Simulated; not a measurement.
Stress against strain in NbRu

```xyz
2
Lattice="3.0000 0.0000 0.0000 0.0000 3.0000 0.0000 0.0000 0.0000 3.3800" Properties=species:S:1:pos:R:3 pbc="T T T"
Nb    0.0000    0.0000    0.0000
Ru    1.5000    1.5000    1.6900
```

Atom numbers follow the list: Nb1, Ru2.

The cell is COD entry 1538200, as deposited and not checked against the literature; nothing was relaxed.

Spin polarisation is left out, and whether a magnetic state lies lower isn't shown here.

These are results of an electronic-structure code, DFT, PBEsol, all-electron LAPW, scalar-relativistic, not measurements.

Sampling and basis: a Γ-centred 11×11×10 k mesh, Fermi–Dirac smearing of 0.05 eV, basis error target 0.5 meV/atom, no spin polarisation.

The strain is applied along the Cartesian axes of the cell as listed (γ is the engineering shear, twice εxy = εyz = εzx). Fractional coordinates are held (clamped ions).

σ is the change of stress from the unstrained cell, whose pressure is 4.59 GPa (positive in compression); in σ tension is positive, so slopes are stress–strain coefficients at that pressure. In a metal the k mesh adds noise.

Only quantities that a quadratic follows smoothly over the whole series are listed; rougher ones are left out.

```tsv
γ	σxy (GPa)	σyz (GPa)
-0.0200	-1.20	-1.20
0.0000	0.00	0.00
0.0100	0.59	0.60
0.0200	1.11	1.13
```

Question: Fit the series and read off the stiffness at zero strain.

Answer: Least-squares fits y = p0 + p1 x + p2 x² to the rows give σxy (GPa): p1 = 57.9, p2 = -130; σyz (GPa): p1 = 58.4, p2 = -110.

Question: One run, at γ = -0.0100, is withheld. Predict its row.

Answer: The fits give -0.58, -0.58; the run gave -0.61, -0.61.

Run times: 5 timed runs behind this (inputs of 2 atoms) needed 34 s to 2 min of wall time each (median 1.9 min), on one thread of Arm Neoverse V2 or Intel Xeon 6975P-C (Granite Rapids). Launch command: `dft run input.yaml --threads 1 --pin off --max-ram 3072MiB --backend cpu --events-out ev --progress --plain --runs-dir out`. The hosts were shared, and the program was a development build.
